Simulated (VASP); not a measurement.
# Cr (I4/mmm) in VASP: a series of runs, part 2 of 2

VASP 6.6.1.

## (3) Single point, PBE (strain -0.040 along x and y, +0.000 along z, atoms carried along)

The input, INCAR:

```
SYSTEM = Cr
PREC     = Accurate       ! precision mode
ENCUT    = 520            ! plane-wave cutoff, eV
EDIFF    = 1E-6           ! SCF threshold, eV
ISMEAR   = 0              ! smearing method
SIGMA    = 0.15           ! smearing width, eV
LREAL    = .FALSE.        ! projectors in reciprocal space
LASPH    = .TRUE.         ! aspherical terms in the spheres
NELM     = 100            ! most SCF steps
ALGO     = Normal         ! electronic algorithm
ISIF     = 2              ! what is computed and relaxed
LWAVE    = .FALSE.        ! write WAVECAR
LCHARG   = .FALSE.        ! write CHGCAR
GGA      = PE             ! functional
NBANDS   = 12             ! bands
```

The input, KPOINTS:

```
regular mesh
0
G
  22 22 22
  0 0 0
```

The input, POSCAR:

```
Cr
1.0
    0.0000000000      1.7664000000      1.8400000000
    1.7664000000      0.0000000000      1.8400000000
    1.7664000000      1.7664000000      0.0000000000
Cr
1
Direct
    0.0000000000      0.0000000000      0.0000000000
```

Potentials or basis: VASP PAW PBE potentials, release 64 (Cr_pv).

Run with:

```bash
$ cat potpaw_PBE.64/Cr_pv/POTCAR > POTCAR
$ mpirun -np 1 vasp_std > vasp.out
```

OUTCAR:

```text
SYSTEM = Cr
   PREC = Accurate
   ENCUT = 520
   EDIFF = 1E-6
   ISMEAR = 0
   LREAL = .FALSE.
   LASPH = .TRUE.
   NELM = 100
   ISIF = 2
   GGA = PE

 ion  position               nearest neighbor table
   1  0.000  0.000  0.000-

  LATTYP: Found a body centered tetragonal cell.
 ALAT       =     2.4980668366
 C/A-ratio  =     1.4731391275

  Lattice vectors:

 A1 = (  -1.7664000000,   0.0000000000,   1.8400000000)
 A2 = (   1.7664000000,   0.0000000000,   1.8400000000)
 A3 = (   0.0000000000,   1.7664000000,  -1.8400000000)

Analysis of symmetry for initial positions (statically):
=====================================================================
 Subroutine PRICEL returns:
 Original cell was already a primitive cell.

 Routine SETGRP: Setting up the symmetry group for a
 body centered tetragonal supercell.

 Subroutine GETGRP returns: Found 16 space group operations
 (whereof 16 operations were pure point group operations)
 out of a pool of 16 trial point group operations.

The static configuration has the point symmetry D_4h.

Analysis of symmetry for dynamics (positions and initial velocities):
=====================================================================
 Subroutine PRICEL returns:
 Original cell was already a primitive cell.

 Routine SETGRP: Setting up the symmetry group for a
 body centered tetragonal supercell.

 Subroutine GETGRP returns: Found 16 space group operations
 (whereof 16 operations were pure point group operations)
 out of a pool of 16 trial point group operations.

The dynamic configuration has the point symmetry D_4h.

 Subroutine INISYM returns: Found 16 space group operations
 (whereof 16 operations are pure point group operations),
 and found     1 'primitive' translations

----------------------------------------------------------------------------------------

                                     Primitive cell

  volume of cell :      11.4822

  direct lattice vectors                    reciprocal lattice vectors
     0.000000000  1.766400000  1.840000000    -0.283061594  0.283061594  0.271739130
     1.766400000  0.000000000  1.840000000     0.283061594 -0.283061594  0.271739130
     1.766400000  1.766400000  0.000000000     0.283061594  0.283061594 -0.271739130

  length of vectors
     2.550640892  2.550640892  2.498066837     0.483828365  0.483828365  0.483828365

  position of ions in fractional coordinates (direct lattice)
     0.000000000  0.000000000  0.000000000

  ion indices of the primitive-cell ions
   primitive index   ion index
                 1           1

----------------------------------------------------------------------------------------

 KPOINTS: regular mesh

Automatic generation of k-mesh.
 Grid dimensions read from file:
 generate k-points for:   22   22   22

 Generating k-lattice:

  Cartesian coordinates                     Fractional coordinates (reciprocal lattice)
    -0.012866436  0.012866436  0.012351779     0.045454545  0.000000000  0.000000000
     0.012866436 -0.012866436  0.012351779     0.000000000  0.045454545  0.000000000
     0.012866436  0.012866436 -0.012351779     0.000000000  0.000000000  0.045454545

  Length of vectors
     0.021992198  0.021992198  0.021992198

  Shift w.r.t. Gamma in fractional coordinates (k-lattice)
     0.000000000  0.000000000  0.000000000

 Subroutine IBZKPT returns following result:
 ===========================================

 Found    834 irreducible k-points:

 Following reciprocal coordinates:
            Coordinates               Weight
  0.000000  0.000000  0.000000      1.000000
  0.045455  0.000000  0.000000      8.000000
  0.090909  0.000000  0.000000      8.000000
  0.136364  0.000000  0.000000      8.000000
  0.181818  0.000000  0.000000      8.000000
  0.227273  0.000000  0.000000      8.000000
[... 16 lines left out ...]
  0.500000  0.045455  0.000000      8.000000
 -0.454545  0.045455  0.000000      8.000000
 [... further k-points ...]
   k-points           NKPTS =    834   k-points in BZ     NKDIM =    834   number of bands    NBANDS=     12
   number of dos      NEDOS =    301   number of ions     NIONS =      1
   total plane-waves  NPLWV =   8000
   dimension x,y,z NGX =    20 NGY =   20 NGZ =   20
   dimension x,y,z NGXF=    40 NGYF=   40 NGZF=   40
   ions per type =               1
   NGX,Y,Z   is equivalent  to a cutoff of  13.04, 13.04, 13.31 a.u.
   NGXF,Y,Z  is equivalent  to a cutoff of  26.07, 26.07, 26.62 a.u.
 SYSTEM =  Cr
   PREC   = accura    normal or accurate (medium, high low for compatibility)
   ISTART =      0    job   : 0-new  1-cont  2-samecut
   ICHARG =      2    charge: 1-file 2-atom 10-const
   ISPIN  =      1    spin polarized calculation?
   LNONCOLLINEAR =      F non collinear calculations
   LSORBIT =      F    spin-orbit coupling
   LASPH  =      T    aspherical Exc in radial PAW
   ENCUT  =  520.0 eV  38.22 Ry    6.18 a.u.   4.74  4.74  4.64*2*pi/ulx,y,z
   NELM   =    100;   NELMIN=  2; NELMDL= -5     # of ELM steps
   EDIFF  = 0.1E-05   stopping-criterion for ELM
   LREAL  =      F    real-space projection
   EDIFFG = 0.1E-04   stopping-criterion for IOM
   NSW    =      0    number of steps for IOM
   IBRION =     -1    ionic relax: 0-MD 1-quasi-New 2-CG
   NFREE  =      0    steps in history (QN), initial steepest desc. (CG)
   ISIF   =      2    stress and relaxation
   ISYM   =      2    0-nonsym 1-usesym 2-fastsym
   POTIM  = 0.5000    time-step for ionic-motion
   TEBEG  =    0.0;   TEEND  =   0.0 temperature during run
   PSTRESS=    0.0 pullay stress
   NELECT =      12.0000    total number of electrons
   NUPDOWN=      -1.0000    fix difference up-down
   EMIN   =  10.00;   EMAX   =-10.00  energy-range for DOS
   EFERMI =   0.00;   METHOD = LEGACY
   ISMEAR =     0;   SIGMA  =   0.15  broadening in eV -4-tet -1-fermi 0-gaus
   EFERMI_NEDOS =   21; number of points for ismear=-14 and -15
   IALGO  =     38    algorithm
   IMIX   =      4    mixing-type and parameters
     AMIX     =   0.40;   BMIX     =  1.00
     AMIX_MAG =   1.60;   BMIX_MAG =  1.00
  volume/ion in A,a.u.               =      11.48        77.49
  Fermi-wavevector in a.u.,A,eV,Ry     =   1.661345  3.139488 37.553013  2.760069
  Thomas-Fermi vector in A             =   2.748425
   LORBIT       =      0    0 simple, 1 ext, 2 COOP (PROOUT), +10 PAW based schemes
   GGA     = PE    functional components
   LHFCALC =     F    Hartree Fock is set to
   AEXX    =    0.0000 exact exchange contribution
   IVDW    =     0    specifies the selected vdW correction
   LEPSILON=     F    determine dielectric tensor
   LRPA    =     F    only Hartree local field effects (RPA)
 non-spin polarized calculation
 Gauss-broadening in eV      SIGMA  =   0.15
  energy-cutoff  :      520.00
  volume of cell :       11.48
 maximum number of plane-waves:       323
   NGX =  9   NGY =  9   NGZ =  9

 number of electron      12.0000003 magnetization

 Free energy of the ion-electron system (eV)
  ---------------------------------------------------
  ext. energy  EPLUGINS =         0.00000000
  ---------------------------------------------------
  free energy    TOTEN  =        -9.13557779 eV

  energy without entropy =       -9.11613661  energy(sigma->0) =       -9.12585720

 E-fermi :  10.8292     XC(G=0): -13.6936

 val. band max:       10.8256962097   @ k =   0.3182   0.0455   0.1364
 cond. band min:      10.8299033309   @ k =  -0.3636   0.1364   0.0000
 fundamental gap:      0.0042071212
 Fermi energy:        10.8292430404

 k-point     1 :       0.0000    0.0000    0.0000
  band No.  band energies     occupation
      1     -31.5283      2.00000
      2     -31.5026      2.00000
      3     -31.5026      2.00000
      4       3.1889      2.00000
      5      10.0936      2.00000
      6      10.4796      1.99902
      7      10.4796      1.99902
      8      11.9497      0.00000
      9      12.4045      0.00000
     10      18.3517      0.00000
     11      30.8570      0.00000
     12      35.7856      0.00000
[... 331 lines left out ...]
 k-point    24 :      -0.4545    0.0455    0.0000
  band No.  band energies     occupation
      1     -32.4373      2.00000
      2     -31.6787      2.00000
      3     -31.5971      2.00000
      4       6.8169      2.00000
      5       9.9664      2.00000
      6      10.4715      1.99925
      7      11.3989      0.00000
      8      13.2996      0.00000
      9      13.8242      0.00000
     10      18.3446      0.00000
     11      20.7188      0.00000
     12      29.6670      0.00000

 [... further k-points ...]

------------------------ aborting loop because EDIFF is reached ----------------------------------------

  FORCE on cell =-STRESS in cart. coord.  units (eV):
  Direction    XX          YY          ZZ          XY          YZ          ZX
  --------------------------------------------------------------------------------------
  -------------------------------------------------------------------------------------
  Total        0.2802795      0.2802795      1.1096142      0.0000000     -0.0000000     -0.0000000
  in kB       39.1089338     39.1089338    154.8305505      0.0000000     -0.0000000     -0.0000000
  external PRESSURE =      77.6828060 kB  Pullay stress =       0.0000000 kB

 VOLUME and BASIS-vectors are now :
 -----------------------------------------------------------------------------
  energy-cutoff  :      520.00
  volume of cell :       11.48
      direct lattice vectors                 reciprocal lattice vectors
     0.000000000  1.766400000  1.840000000    -0.283061594  0.283061594  0.271739130
     1.766400000  0.000000000  1.840000000     0.283061594 -0.283061594  0.271739130
     1.766400000  1.766400000  0.000000000     0.283061594  0.283061594 -0.271739130

 POSITION                                       TOTAL-FORCE (eV/Angst)
 -----------------------------------------------------------------------------------
      0.00000      0.00000      0.00000         0.000000      0.000000      0.000000
 -----------------------------------------------------------------------------------
    total drift:                                0.000000      0.000000      0.000000

  FREE ENERGIE OF THE ION-ELECTRON SYSTEM (eV)
  ---------------------------------------------------
  free  energy   TOTEN  =        -9.1355777919 eV

  energy  without entropy=       -9.1161366125  energy(sigma->0) =       -9.12585720
```

It took 33 s on 1 thread of Intel Xeon 6975P-C (Granite Rapids), shared host; peak memory 0.22 GiB.

Results:

```
Free energy            : -9.1356 eV
Pressure               : 7.8 GPa
Band gap on the k mesh : none (metal or under the smearing width)
```

Caveat: the run has no spin polarisation.

## (4) Single point, PBE (strain -0.080 along x and y, +0.080 along z, atoms carried along)

The input, INCAR:

```
SYSTEM = Cr
PREC = Accurate
ENCUT = 520
EDIFF = 1E-6
ISMEAR = 0
SIGMA = 0.15
LREAL = .False.
LASPH = .True.
NELM = 100
ALGO = Fast
ISIF = 2
LWAVE = .False.
LCHARG = .False.
GGA = PE
NBANDS = 12
```

The input, KPOINTS:

```
regular mesh
0
Gamma
  22 22 22
  0 0 0
```

The input, POSCAR:

```
Cr
1.0
    0.0000000000      1.6928000000      1.9872000000
    1.6928000000      0.0000000000      1.9872000000
    1.6928000000      1.6928000000      0.0000000000
Cr
1
Direct
    0.0000000000      0.0000000000      0.0000000000
```

Run with:

```bash
$ cat potpaw_PBE.64/Cr_pv/POTCAR > POTCAR
$ mpirun -np 1 vasp_std > vasp.out
```

Run time: 42 s. Hardware: 1 thread of Intel Xeon 6975P-C (Granite Rapids), shared host; peak memory 0.22 GiB.

It converged, with:

```yaml
Free_energy: -9.2164 eV
Pressure: 9.4 GPa
Band_gap_on_the_k_mesh: none (metal or under the smearing width)
```

Stress tensor (GPa, compression positive):
```
 4.96  0.00  0.00
 0.00  4.96  0.00
 0.00  0.00 18.28
```

Levels at points of the mesh, in eV from the Fermi level:
```csv
k point,band 4,band 5,band 6,band 7,band 8,band 9
"(0.00, 0.00, 0.00)",-7.87,-1.72,-0.09,-0.09,0.02,1.94
"(0.50, 0.00, 0.00)",-4.35,-1.58,-0.07,0.78,2.13,2.60
"(0.50, 0.50, 0.00)",-4.55,-3.57,1.31,2.54,2.61,2.61
"(0.50, 0.00, 0.50)",-4.63,-3.67,1.99,2.14,3.38,5.09
```

Caveat: the run has no spin polarisation.

## (5) Single point, PBE (strain +0.080 along x and y, +0.000 along z, atoms carried along)

The input, INCAR:

```
SYSTEM = Cr
ALGO = Fast
EDIFF = 1E-7
ENCUT = 520
GGA = PE
ISIF = 2
ISMEAR = 0
LASPH = .TRUE.
LCHARG = .FALSE.
LREAL = .FALSE.
LWAVE = .FALSE.
NBANDS = 12
NELM = 100
PREC = Accurate
SIGMA = 0.15
```

The input, KPOINTS:

```
k-points
0
G
  22 22 22
  0 0 0
```

The input, POSCAR:

```
Cr
1.0
    0.0000000000      1.9872000000      1.8400000000
    1.9872000000      0.0000000000      1.8400000000
    1.9872000000      1.9872000000      0.0000000000
Cr
1
Direct
    0.0000000000      0.0000000000      0.0000000000
```

Run with:

```bash
$ cat potpaw_PBE.64/Cr_pv/POTCAR > POTCAR
$ mpirun -np 1 vasp_std > vasp.out
```

Run time: 64 s. Hardware: 1 thread of Intel Xeon 6975P-C (Granite Rapids), shared host; peak memory 0.25 GiB.

It converged, with:

| Item | Value |
| --- | --- |
| Free energy | -8.8577 eV |
| Pressure | -31.8 GPa |
| Band gap on the k mesh | none (metal or under the smearing width) |

Stress tensor (GPa, compression positive):
```
-27.16   0.00   0.00
  0.00 -27.16   0.00
  0.00   0.00 -41.03
```

Levels at points of the mesh, in eV from the Fermi level:
```csv
k point,band 3,band 4,band 5,band 6,band 7,band 8,band 9,band 10
"(0.00, 0.00, 0.00)",-42.74,-6.83,-0.53,-0.53,-0.03,0.62,1.17,7.26
"(0.50, 0.00, 0.00)",-42.78,-3.23,-0.75,-0.15,0.50,1.69,1.93,7.10
"(0.50, 0.50, 0.00)",-42.95,-3.15,-2.60,1.78,2.06,2.06,3.97,7.25
"(0.50, 0.00, 0.50)",-42.86,-3.22,-2.45,1.77,1.85,2.19,2.36,7.25
```

Caveat: the cell as given lies far from equilibrium; so large a pressure means that the cell lies far from this level's equilibrium, or that cutoff or potentials fall short; the run has no spin polarisation.

## (6) Summary

| cell | gap on the mesh (eV) | pressure (GPa) |
| --- | --- | --- |
| strain -0.080 along x and y, +0.000 along z, atoms carried along | none | 35.6 |
| strain -0.040 along x and y, +0.000 along z, atoms carried along | none | 7.8 |
| strain -0.080 along x and y, +0.080 along z, atoms carried along | none | 9.4 |
| strain +0.080 along x and y, +0.000 along z, atoms carried along | none | -31.8 |

Alike in all rows: task single point; level PBE; potentials or basis VASP PAW PBE potentials, release 64 (Cr_pv); no spin polarisation; k mesh 22 × 22 × 22; cutoff (eV) 520; smearing gaussian 0.15 eV.

Caveats: the run has no spin polarisation; so large a pressure means that the cell lies far from this level's equilibrium, or that cutoff or potentials fall short (some runs); the cell as given lies far from equilibrium (some runs).

Absolute energies hang on the potentials; compare differences alone.
